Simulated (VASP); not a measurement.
# C3N4: single point with PBE

C3N4:

```
N C
1.0
    -1.14893    4.65903    2.95460
     1.14893   -4.65903    2.95460
     1.14893    4.65903   -2.95460
N C
4 3
Direct
  0.39076 0.89076 0.50000
  0.64293 0.33236 0.31057
  0.02179 0.33236 0.68943
  0.03109 0.03109 0.00000
  0.02858 0.89766 0.13093
  0.76673 0.89766 0.86907
  0.27847 0.27847 0.00000
```

The cell comes from a database or a generator and needn't be the stable form of this composition.

- Program: VASP 6.6.1
- Task: single point
- Functional: PBE
- Potentials or basis: VASP PAW PBE potentials, release 64 (N, C)
- Cutoff: 520 eV
- k mesh: 12 × 12 × 12
- Occupations: fermi-dirac, width 0.05 eV
- Spin: no spin polarisation

| Item | Value |
| --- | --- |
| Pressure | 2.1 GPa |
| Largest force | 0.149 eV/Å |
| Band gap on the k mesh | none (metal or under the smearing width) |

Forces on the atoms (eV/Å):
```
N    0.000  0.000 -0.149
N    0.000  0.036  0.059
N    0.000 -0.036  0.059
N    0.000  0.000 -0.123
C    0.000  0.081  0.064
C    0.000 -0.081  0.064
C    0.000  0.000  0.025
```

Stress tensor (GPa, compression positive):
```
0.03 0.00 0.00
0.00 5.22 0.00
0.00 0.00 0.93
```

Levels at points of the mesh, in eV from the Fermi level:
```csv
k point,band 12,band 13,band 14,band 15,band 16,band 17,band 18,band 19,band 20,band 21
"(0.00, 0.00, 0.00)",-5.81,-3.58,-2.21,-2.03,0.52,4.59,4.95,5.17,6.61,9.03
"(0.50, 0.00, 0.00)",-5.82,-3.28,-2.40,-1.83,0.52,4.26,4.87,7.05,7.11,8.89
"(0.00, 0.50, 0.00)",-3.03,-1.68,-1.61,-1.27,-1.01,-0.81,-0.23,0.69,6.15,9.06
"(0.50, 0.50, 0.00)",-3.01,-1.80,-1.47,-1.34,-1.18,-0.74,-0.08,0.58,6.41,9.21
"(0.50, 0.50, 0.50)",-5.59,-3.56,-2.31,-1.85,0.52,4.46,5.16,6.58,7.21,8.75
```

It took 18 min on 1 thread of AMD EPYC 7R43 64-Core Processor (Zen 3), on a shared host, peak memory 0.42 GiB.
